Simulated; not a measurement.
# ZrO2: random displacements

Aim: for ZrO2, compute energies and forces of randomly disturbed cells.

The COD entry's cell or inner coordinates are ideal or old and differ from later refinements, so a difference from it is no clean test against experiment.

Computed with an electronic-structure code (DFT r2SCAN, scalar-relativistic, plane waves, PAW, unless a step's input says otherwise).

### Step 1. The structure to begin with

Symmetry: Fm-3m, No. 225, cubic system. Conventional cell: a = 5.070 Å, b = 5.070 Å, c = 5.070 Å, α = 90.00°, β = 90.00°, γ = 90.00°. Around Zr (site symmetry m-3m) lie 8 O at 2.20 Å. O (site symmetry -43m) is surrounded by 4 Zr at 2.20 Å.

As a file:

```cif
data_structure
_symmetry_space_group_name_H-M 'P 1'
_symmetry_Int_Tables_number 1
_cell_length_a 5.0700
_cell_length_b 5.0700
_cell_length_c 5.0700
_cell_angle_alpha 90.000
_cell_angle_beta 90.000
_cell_angle_gamma 90.000
_cell_volume 130.32
loop_
_atom_site_label
_atom_site_type_symbol
_atom_site_fract_x
_atom_site_fract_y
_atom_site_fract_z
_atom_site_occupancy
Zr1 Zr 0.00000 0.50000 0.50000 1
Zr2 Zr 0.50000 0.00000 0.50000 1
Zr3 Zr 0.50000 0.50000 0.00000 1
Zr4 Zr 0.00000 0.00000 0.00000 1
O1 O 0.25000 0.25000 0.25000 1
O2 O 0.75000 0.75000 0.25000 1
O3 O 0.75000 0.25000 0.75000 1
O4 O 0.25000 0.75000 0.75000 1
O5 O 0.75000 0.75000 0.75000 1
O6 O 0.25000 0.25000 0.75000 1
O7 O 0.25000 0.75000 0.25000 1
O8 O 0.75000 0.25000 0.25000 1
```

No relaxation comes first: the listed cell is the starting point.

### Step 2. The reference cell

The reference gives a free energy of -21352.2236 eV, pressure 3.01 GPa, largest force 0.000 eV/Å and gap on the mesh 3.92 eV. It was computed beforehand with the settings of the runs below.

### Step 3. Next: random displacements

All atoms are moved at random with no net shift, in some cells together with a random strain.

### Step 4. At rms move = 0.302 Å

input.yaml

```yaml
crystal:
  lattice:
    - [5.5286407488, 0.0139088363, 0.0318422514]
    - [-0.0139088363, -4.9385203075, -0.0643827165]
    - [-0.0318422514, -0.0643827165, -5.1894501119]
  atoms:
    - { symbol: Zr, position: [0.0160006636, 0.4866920186, 0.4927628997] }
    - { symbol: Zr, position: [0.4656289774, -0.1043731401, 0.5014295921] }
    - { symbol: Zr, position: [0.4653746022, 0.5047988143, 0.0362621772] }
    - { symbol: Zr, position: [0.0313655598, 0.0443098252, 0.014233709] }
    - { symbol: O, position: [0.2175804627, 0.2357057867, 0.1706070811] }
    - { symbol: O, position: [0.7859101224, 0.7501070078, 0.2223101869] }
    - { symbol: O, position: [0.7292500454, 0.2449627971, 0.7605580949] }
    - { symbol: O, position: [0.3062324391, 0.7372796349, 0.740686797] }
    - { symbol: O, position: [0.7161187059, 0.7356374859, 0.7789353617] }
    - { symbol: O, position: [0.2418541111, 0.288575568, 0.7669973647] }
    - { symbol: O, position: [0.3013892384, 0.7795573713, 0.2657768674] }
    - { symbol: O, position: [0.7232950719, 0.2967468303, 0.2494398681] }
basis:
  ecutwfc: 500
kpoints:
  mp_grid: { grid: [6, 6, 6] }
hamiltonian:
  xc: r2scan
scf:
  occupations: { method: gaussian, width: 0.05 }
output:
  forces: true
  stress: true
  eigenvalues: true
```

Launch:

```bash
$ dft run input.yaml --threads 2 --pin off --max-ram 5120MiB --backend cpu --events-out ev --progress --plain --runs-dir out
```

Standard output, cut to the lines that bear on the results:

```text
Warning: RAYON_NUM_THREADS=2 ignored (pool sized by the plan → 2); use --threads N
[...]
Pseudopotentials: kind: paw
Pseudopotential: Zr, paw, valence charge 12, recommended cutoff 500 eV (meta_gga), Zr.paw
Pseudopotential: O, paw, valence charge 6, recommended cutoff 500 eV (meta_gga), O.paw
Functional definition: r2SCAN
[...]
Crystal: 12 atoms, lattice volume = 141.660 Å³
Basis set: ecut = 500 eV, 3597 PW (Γ), exchange–correlation on 180×160×160 points (64 copies of the dense FFT grid, shifted against one another)
Bands: 60, of which v1, the nominal top of the filled ones, is band 48 counted from 1 (47 counted from 0)
Symmetry: 1 space group operations
Space group: P1 (ITA 1), of the structure as read, at distance tolerance 5.2e-5 Å
k-points: 112 of 216 (time reversal used)
[...]
SCF iter   1: F=—  HF=-21337.774973 eV  |F-HF|=—  |Δ(HF+E_count)|=         —  Δρ=2.51e-2  dr2=1.37e0  dr2_τ=1.19e0  ethr=1.77e-3  ⟨swp⟩=6.0  Hψ=23598  notcnv=0  defer=12
[...]
SCF iter  10: F=-21337.891282 eV  HF=-21337.891282 eV  |F-HF|=2.44e-8  |Δ(HF+E_count)|=   5.13e-8  Δρ=7.58e-6  dr2=7.57e-8  dr2_τ=1.14e-8  ethr=1.04e-10  ⟨swp⟩=8.6  Hψ=28912  notcnv=0
[...]
SCF converged after 10 iterations
Free energy (F): -21337.891282 eV
[...]
E sigma→0 (E₀):  -21337.891282 eV
Fermi energy:    13.142804 eV
[...]
--- Forces (eV/Å), atoms counted from 1 ---
  atom   1  Zr    -6.93632413     0.81478204    -1.93453562
  atom   2  Zr    18.69652381   -14.05536955    -7.85524539
  atom   3  Zr     8.40993833     1.23560676     4.21831371
  atom   4  Zr   -14.61451951     8.76689150     9.00333507
  atom   5  O      6.95884817    -8.59132199   -12.61331086
  atom   6  O      1.56535629    -1.77652291    -2.51375907
  atom   7  O      2.78150782     0.33434747     0.64489071
  atom   8  O     -8.67260329     1.60971884    -5.84595531
[...]
--- Stress (GPa, compression-positive) ---
        0.374279     -22.574865     -14.050538
      -22.574865      38.794588       9.395862
      -14.050542       9.395856      38.811521
  P = ⅓ Tr σ = 25.9935 GPa (259.935 kbar)
--- Band table (eV; the first three rows and the last of 112) ---
[...]
```

Run time: 2.4 min. Hardware: 2 threads of Oxide Virtual Turin-like (Zen 5), shared host; peak memory 1.3 GiB.

### Step 5. rms move = 0.309 Å

input.yaml

```yaml
crystal:
  lattice:
    - [5.0432523169, 0.0265895458, -0.0061358515]
    - [-0.0265895458, -5.1040192416, -0.1004327345]
    - [0.0061358515, -0.1004327345, -5.1171058568]
  atoms:
    - { symbol: Zr, position: [0.036885908, 0.511816955, 0.5575564613] }
    - { symbol: Zr, position: [0.5402282493, -0.01649579, 0.4478916281] }
    - { symbol: Zr, position: [0.4357186325, 0.5122909804, -0.0094762465] }
    - { symbol: Zr, position: [-0.0275473397, -0.0562865271, 0.0374372678] }
    - { symbol: O, position: [0.2267644506, 0.237878297, 0.2559762577] }
    - { symbol: O, position: [0.748696048, 0.8147583869, 0.2093613273] }
    - { symbol: O, position: [0.7865888152, 0.2220936041, 0.7329147411] }
    - { symbol: O, position: [0.1784519143, 0.7486933515, 0.7525537823] }
    - { symbol: O, position: [0.770955745, 0.7235903428, 0.7657238488] }
    - { symbol: O, position: [0.2493083323, 0.2521929331, 0.7316884635] }
    - { symbol: O, position: [0.2210996105, 0.7651918807, 0.2455678175] }
    - { symbol: O, position: [0.832849634, 0.2842755855, 0.2728046512] }
basis:
  ecutwfc: 500
kpoints:
  mp_grid: { grid: [6, 6, 6] }
hamiltonian:
  xc: r2scan
scf:
  occupations: { method: gaussian, width: 0.05 }
output:
  forces: true
  stress: true
  eigenvalues: true
```

Launch:

```bash
$ dft run input.yaml --threads 2 --pin off --max-ram 5120MiB --backend cpu --events-out ev --progress --plain --runs-dir out
```

Standard output, cut to the lines that bear on the results:

```text
[...]
SCF converged after 9 iterations
Free energy (F): -21340.026418 eV
[...]
E sigma→0 (E₀):  -21340.026418 eV
Fermi energy:    14.098282 eV
[...]
--- Forces (eV/Å), atoms counted from 1 ---
  atom   1  Zr    -5.70784092     8.66891550     6.69924105
  atom   2  Zr    -1.85197755    -7.56362301    -5.53951088
  atom   3  Zr     2.02335567     3.89420054     0.20032131
  atom   4  Zr    12.49226994   -16.51290225    15.05293314
  atom   5  O      6.15158361    -0.52821514     1.27327715
  atom   6  O    -15.00426560    11.94575241   -10.62693674
  atom   7  O     -2.89560758     0.93278662    -1.16091664
  atom   8  O      9.22331897    -5.12376947    -4.34742960
[...]
--- Stress (GPa, compression-positive) ---
       55.155797      -6.031014      12.550073
       -6.031014      23.326551       1.134589
       12.550077       1.134584      40.121766
  P = ⅓ Tr σ = 39.5347 GPa (395.347 kbar)
--- Band table (eV; the first three rows and the last of 112) ---
[...]
```

Run time: 2.4 min. Hardware: 2 threads of Oxide Virtual Turin-like (Zen 5), shared host; peak memory 1.2 GiB.

### Step 6. At rms move = 0.153 Å

input.yaml

```yaml
crystal:
  lattice:
    - [4.9288294225, -0.0822646367, -0.2248547862]
    - [0.0822646367, -5.4568666396, 0.4808997829]
    - [0.2248547862, 0.4808997829, -5.8654555779]
  atoms:
    - { symbol: Zr, position: [0.0133036004, 0.5004941811, 0.4986826191] }
    - { symbol: Zr, position: [0.5042809485, 0.00817533, 0.4628557024] }
    - { symbol: Zr, position: [0.5405404798, 0.4909841059, 0.0254953694] }
    - { symbol: Zr, position: [0.0115738729, 0.0360585738, -0.0005971132] }
    - { symbol: O, position: [0.2303617666, 0.2140914134, 0.2542210214] }
    - { symbol: O, position: [0.7487285072, 0.7551980679, 0.2505748308] }
    - { symbol: O, position: [0.7764334772, 0.2384631633, 0.7414052419] }
    - { symbol: O, position: [0.2390024746, 0.7536451715, 0.7550931271] }
    - { symbol: O, position: [0.7430224856, 0.7646164805, 0.7471220875] }
    - { symbol: O, position: [0.2224547354, 0.2372377094, 0.757586505] }
    - { symbol: O, position: [0.2503593364, 0.7551215379, 0.2679678454] }
    - { symbol: O, position: [0.7199383154, 0.2459142653, 0.2395927633] }
basis:
  ecutwfc: 500
kpoints:
  mp_grid: { grid: [6, 6, 6] }
hamiltonian:
  xc: r2scan
scf:
  occupations: { method: gaussian, width: 0.05 }
output:
  forces: true
  stress: true
  eigenvalues: true
```

Launch:

```bash
$ dft run input.yaml --threads 2 --pin off --max-ram 5120MiB --backend cpu --events-out ev --progress --plain --runs-dir out
```

Standard output, cut to the lines that bear on the results:

```text
Warning: RAYON_NUM_THREADS=2 ignored (pool sized by the plan → 2); use --threads N
[...]
[... 4 set-up lines as earlier in the session ...]
[...]
Crystal: 12 atoms, lattice volume = 156.284 Å³
Basis set: ecut = 500 eV, 3957 PW (Γ), exchange–correlation on 144×160×180 points (64 copies of the dense FFT grid, shifted against one another)
Bands: 60, of which v1, the nominal top of the filled ones, is band 48 counted from 1 (47 counted from 0)
[... 1 set-up line as earlier in the session ...]
Space group: P1 (ITA 1), of the structure as read, at distance tolerance 5.4e-5 Å
k-points: 112 of 216 (time reversal used)
[...]
SCF converged after 10 iterations
Free energy (F): -21345.442595 eV
[...]
E sigma→0 (E₀):  -21345.442595 eV
Fermi energy:    11.524014 eV
[...]
--- Forces (eV/Å), atoms counted from 1 ---
  atom   1  Zr    -0.18138056    -2.70010186    -3.76584886
  atom   2  Zr    -1.20562753     0.45049107    -2.27850460
  atom   3  Zr    -0.56265523    -1.14178664     2.02336804
  atom   4  Zr     0.82602096     2.52011873     4.57447935
  atom   5  O      0.52743337    -1.29843373    -0.53914522
  atom   6  O      0.85380748     1.14749738     0.73295539
  atom   7  O     -2.52491684    -1.33219478    -0.34492032
  atom   8  O     -0.30343133     0.94387600     0.38320309
[...]
--- Stress (GPa, compression-positive) ---
       10.513281       2.343960       0.242936
        2.343960     -23.367399       1.744517
        0.242936       1.744517     -47.452801
  P = ⅓ Tr σ = -20.1023 GPa (-201.023 kbar)
--- Band table (eV; the first three rows and the last of 112) ---
[...]
```

Run time: 2.8 min. Hardware: 2 threads of Oxide Virtual Turin-like (Zen 5), shared host; peak memory 1.3 GiB.

### Step 7. Point rms move = 0.108 Å

input.yaml

```yaml
crystal:
  lattice:
    - [5.0447410637, 0.0397933608, 0.0459891844]
    - [-0.0397933608, -4.9879860017, 0.0387571889]
    - [-0.0459891844, 0.0387571889, -5.0560711552]
  atoms:
    - { symbol: Zr, position: [-0.0033567347, 0.4982206497, 0.5278649345] }
    - { symbol: Zr, position: [0.5127771104, -0.0081541388, 0.5163648322] }
    - { symbol: Zr, position: [0.511397881, 0.4928056597, -0.0124852931] }
    - { symbol: Zr, position: [-0.0056293184, 0.0049313821, -0.0069993007] }
    - { symbol: O, position: [0.2424813655, 0.2466761294, 0.2282941732] }
    - { symbol: O, position: [0.7645331291, 0.7448307597, 0.2526518193] }
    - { symbol: O, position: [0.7566844939, 0.2499428132, 0.752995438] }
    - { symbol: O, position: [0.2211549518, 0.743389438, 0.7460357978] }
    - { symbol: O, position: [0.762291421, 0.756502331, 0.7615313917] }
    - { symbol: O, position: [0.2354544193, 0.2719650762, 0.7211180435] }
    - { symbol: O, position: [0.2564635958, 0.7513075417, 0.2578548302] }
    - { symbol: O, position: [0.7457476853, 0.247582358, 0.2547733333] }
basis:
  ecutwfc: 500
kpoints:
  mp_grid: { grid: [6, 6, 6] }
hamiltonian:
  xc: r2scan
scf:
  occupations: { method: gaussian, width: 0.05 }
output:
  forces: true
  stress: true
  eigenvalues: true
```

Launch:

```bash
$ dft run input.yaml --threads 2 --pin off --max-ram 5120MiB --backend cpu --events-out ev --progress --plain --runs-dir out
```

Standard output, cut to the lines that bear on the results:

```text
Warning: RAYON_NUM_THREADS=2 ignored (pool sized by the plan → 2); use --threads N
[...]
[... 4 set-up lines as earlier in the session ...]
[...]
Crystal: 12 atoms, lattice volume = 127.200 Å³
Basis set: ecut = 500 eV, 3223 PW (Γ), exchange–correlation on 160×160×160 points (64 copies of the dense FFT grid, shifted against one another)
Bands: 60, of which v1, the nominal top of the filled ones, is band 48 counted from 1 (47 counted from 0)
[... 1 set-up line as earlier in the session ...]
Space group: P1 (ITA 1), of the structure as read, at distance tolerance 5.0e-5 Å
k-points: 112 of 216 (time reversal used)
[...]
SCF converged after 8 iterations
Free energy (F): -21350.387324 eV
[...]
E sigma→0 (E₀):  -21350.387324 eV
Fermi energy:    14.634248 eV
[...]
--- Forces (eV/Å), atoms counted from 1 ---
  atom   1  Zr    -0.30113719    -0.85756523     5.30189385
  atom   2  Zr    -1.82330246     0.45987815     3.72034517
  atom   3  Zr    -1.84481799    -0.55736416    -3.50016241
  atom   4  Zr     1.92879602     0.03607763    -3.51627895
  atom   5  O      0.77892021    -0.52577210     0.16767093
  atom   6  O     -0.78098712    -0.52451318     0.01778848
  atom   7  O     -1.15787165    -0.17519323    -0.53041838
  atom   8  O      3.27042783    -2.30486176    -1.61364030
[...]
--- Stress (GPa, compression-positive) ---
       14.872311      -1.433877      -5.812711
       -1.433878      20.500968       2.440685
       -5.812712       2.440684      10.662140
  P = ⅓ Tr σ = 15.3451 GPa (153.451 kbar)
--- Band table (eV; the first three rows and the last of 112) ---
[...]
```

Run time: 2.5 min. Hardware: 2 threads of Oxide Virtual Turin-like (Zen 5), shared host; peak memory 1.1 GiB.

(Continued in part 2 of 2.)
